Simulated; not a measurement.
## Relaxation of SnSb

Method: DFT PBE, scalar-relativistic, plane waves, PAW. Settings: 420 eV cutoff, 12×12×12 k-mesh, Gaussian smearing of 0.10 eV, no spin polarisation.

What was changed: relaxed at 10 GPa.

A cell with an odd number of electrons and no spin polarisation is a metal by construction and may be lower with spin.

Other phases may be more stable at this pressure.

Input:

```yaml
crystal:
  lattice:
    - [0.0, 2.9484239194, 2.9484239194]
    - [2.9484239194, 0.0, 2.9484239194]
    - [2.9484239194, 2.9484239194, 0.0]
  atoms:
    - { symbol: Sn, position: [0.0, 0.0, 0.0] }
    - { symbol: Sb, position: [0.5, 0.5, 0.5] }
basis:
  ecutwfc: 420
kpoints:
  mp_grid: { grid: [12, 12, 12] }
hamiltonian:
  xc: pbe
scf:
  occupations: { method: gaussian, width: 0.1 }
output:
  forces: true
  stress: true
  eigenvalues: true
relax:
  adjacent_minimum: "off"
  f_tol: 0.008
  max_steps: 50
  cell: { stress_tol: 0.08, p_target: 10.0 }
```

F is the free energy. Steps run on the plane waves of an earlier cell, but the last one, and at times one on the way, on a freshly chosen basis, so a repeated geometry can differ a little in energy. The relaxation lowers the enthalpy F + PV at the target pressure, so F itself can rise.

Steps:

```csv
step,F − F(1) (eV),largest force component (eV/Å),V (Å³/atom),P (GPa)
1,0.0000,0.000,25.631,10.53
2,-0.0459,0.000,26.006,9.17
3,-0.0185,0.000,25.776,9.99
4,-0.0186,0.000,25.776,9.99
```

Relaxed structure:

```xyz
2
Lattice="0.0000 2.9540 2.9540 2.9540 0.0000 2.9540 2.9540 2.9540 0.0000" Properties=species:S:1:pos:R:3 pbc="T T T"
Sn    0.0000    0.0000    0.0000
Sb    2.9540    2.9540    2.9540
```

The structure is cubic, space group Fm-3m (No. 225). Conventional cell: a = 5.908 Å, b = 5.908 Å, c = 5.908 Å, α = 90.00°, β = 90.00°, γ = 90.00°. Sn (site symmetry m-3m) has 6 Sb at 2.95 Å as nearest neighbours. Sb (site symmetry m-3m) is surrounded by 6 Sn at 2.95 Å.

The run converged. The run took about 12 core-seconds.